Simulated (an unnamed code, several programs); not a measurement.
ZnGa2Se4 (I-4) from a database structure, relaxed with r2SCAN in the unnamed code (plane waves, PAW): it is tetragonal, I-4 (No. 82); conventional cell a = 5.567 Å, c = 10.936 Å, 24.21 Å³ an atom. Around Zn lie 4 Se at 2.47 Å; around Ga lie 4 Se at 2.42 Å; around Se lie 2 Ga at 2.42 Å and 1 Zn at 2.47 Å. The cell was then scaled with its shape and fractional coordinates held, which makes it stiffer than a relaxed compression. (Simulation; spin polarisation is off.)

| V (Å³/atom) | E (meV/atom) |
| --- | --- |
| 22.754 | 19.50 |
| 24.207 | 0.00 |
| 24.933 | 4.16 |
| 25.659 | 15.73 |

Q: Pass a cubic E = c₀ + c₁u + c₂u² + c₃u³, with u = V − 24.388 Å³, through these points.

A: c₀ = 0.27, c₁ = +2.951, c₂ = 8.020, c₃ = -0.6056 (meV and Å³).

Q: Where is the minimum, and what bulk modulus follows?

A: dE/du = 0 at u = -0.180, so V₀ = 24.21 Å³. B = V₀ d²E/dV² = 24.21 × (2c₂ + 6c₃u) = 24.21 × 16.694 = 404 meV/Å³, and 1 meV/Å³ is 0.16022 GPa: 65 GPa. A third-order Birch-Murnaghan fit to all five points gives 24.20 Å³ and 64 GPa.

Q: Predict the energy and the pressure at the withheld volume, 23.480 Å³.

A: With u = -0.908: E ≈ 4.66 meV and P = −dE/dV ≈ +2.10 GPa. The run gives 4.59 meV and, from its stress, +2.09 GPa.

Timing: 5 of the runs behind this (r2SCAN single point; inputs of 7 atoms) needed 63 to 74 s of wall time each (median 65 s), on 2 threads of Arm Neoverse N1. Launch command: `dft run input.yaml --threads 2 --pin off --max-ram 3686MiB --backend cpu --events-out ev --progress --plain --runs-dir out`. The hosts were shared, and the unnamed code was a development build.
